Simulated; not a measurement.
## ZrO2 under changes of volume

One of the cells (11.158 Å³/atom); the others are scaled copies at fixed shape and fractional positions:

```
Zr O
1.0
     3.59610    0.00000    0.00000
     0.00000    3.59610    0.00000
     0.00000    0.00000    5.17700
Zr O
2 4
Direct
  0.50000 0.50000 0.50000
  0.00000 0.00000 0.00000
  0.50000 0.00000 0.79700
  0.50000 0.00000 0.29700
  0.00000 0.50000 0.70300
  0.00000 0.50000 0.20300
```

```yaml
Program: an electronic-structure code
Functional: PBE
Potentials_or_basis: all-electron LAPW, scalar-relativistic
Cutoff: 350 eV (chosen from the basis error)
Basis_error_allowed: 0.001 eV/atom
k_mesh: 7 × 7 × 5
Occupations: fermi-dirac, width 0.05 eV
Spin: no spin polarisation
```

| volume (Å³/atom) | energy over the lowest point (meV/atom) | pressure (GPa) | gap on the mesh (eV) | largest force (eV/Å) |
| --- | --- | --- | --- | --- |
| 10.489 | 60.81 | 22.9 | 4.19 | 0.267 |
| 10.712 | 33.52 | 16.4 | 4.13 | 0.156 |
| 10.935 | 14.84 | 10.5 | 4.07 | 0.052 |
| 11.158 | 3.91 | 5.2 | 4.02 | 0.044 |
| 11.381 | 0.00 | 0.5 | 3.96 | 0.134 |
| 11.604 | 2.42 | -3.9 | 3.90 | 0.217 |
| 11.828 | ? | ? | ? | ? |

Q: What does the run at 11.828 Å³/atom give?

A: Energy over the lowest point 10.55 meV/atom; pressure -7.8 GPa; gap on the mesh 3.84 eV; largest force 0.295 eV/Å.

Worked out: A Birch-Murnaghan fit of order 3 (a polynomial in V^(-2/3)) to the other rows has its minimum at 11.40 Å³/atom with B0 = V·E''(V) = 230 GPa and B' = 4.2 at fixed shape and positions, which overstates the stiffness. It gives 10.62 meV/atom at 11.828 Å³/atom, against the run's 10.55, and -dE/dV = -7.8 GPa, against -7.8. A straight line through the other rows of the gap, of slope -2.84 eV per unit of ln V, extrapolates to 3.85 eV, against the run's 3.84.

Energies are extrapolated to zero smearing.

Caveats: an odd mesh through Γ misses points on the zone boundary, where band edges often lie. Spin-orbit coupling on Zr is left out.

Run times: 7 timed runs behind this (PBE single point; inputs of 6 atoms) took 16 to 19 s of wall time each (median 18 s), on 4 threads of Intel Xeon at 2.7 GHz. Launch command: `dft run input.yaml --threads 4 --pin off --max-ram 12288MiB --backend cpu --events-out ev --progress --plain --runs-dir out`. The hosts were shared, so the times are rough. The program was a development build.
